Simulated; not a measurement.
# LuH₃O₃: a ladder of calculations

Cell of run 1: a Materials Project structure (computed, not necessarily an observed phase).

Space group P6_3/m (No. 176); a = 6.2256, c = 3.4634 Å, γ = 120.00°.

```csv
site,Wyckoff,site symmetry,x,y,z
Lu,2c,-6..,0.6667,0.3333,0.7500
H,6h,m..,0.8612,0.7229,0.2500
O,6h,m..,0.9151,0.6010,0.2500
```

One atom of each set is listed.

All runs are DFT with the program (plane waves and PAW, scalar-relativistic unless spin–orbit coupling is named, Γ-centred meshes, Fermi–Dirac smearing where given) in this cell.

Run 1: PBE, atoms as given; 420 eV, 5×5×7 k-points, smearing 0.02 eV.
Run 2: r2SCAN, atoms as given; 500 eV, 5×5×7 k-points, smearing 0.02 eV.
Run 3: PBE with spin–orbit coupling, atoms as given; 420 eV, 5×5×7 k-points, smearing 0.02 eV.

Problem. What does each run give, and what moves the gradients most?

Solution. 

| run | Lu V_zz (η) | H V_zz (η) | O V_zz (η) |
| --- | --- | --- | --- |
| 1 | -10.73 (0.00) | 4.29 (0.01) | 12.11 (0.06) |
| 2 | -10.73 (0.00) | 4.22 (0.01) | 12.73 (0.05) |
| 3 | -10.85 (0.00) | 4.29 (0.01) | 12.10 (0.06) |

V_zz in 10²¹ V/m². Against run 1, the gradient tensors on these sites move by at most 0.62 in run 2 (O), 0.12 in run 3 (Lu). Taken one at a time, the functional (r2SCAN with its higher cutoff) moves the tensors on these sites by up to 0.62 (largest principal value of the change, on O), spin–orbit coupling by 0.12 (Lu).

In run 2 the atoms aren't at the calculated equilibrium (largest force 0.48 eV/Å).

Timing: 3 timed runs behind this (inputs of 14 atoms) took 16 s to 2.1 min of wall time each, on one thread of Arm Neoverse V2. Launch command: `dft run input.yaml --threads 1 --pin off --max-ram 2560MiB --backend cpu --events-out ev --progress --plain --runs-dir out`. The hosts were shared, so the times are rough. The program was a development build.
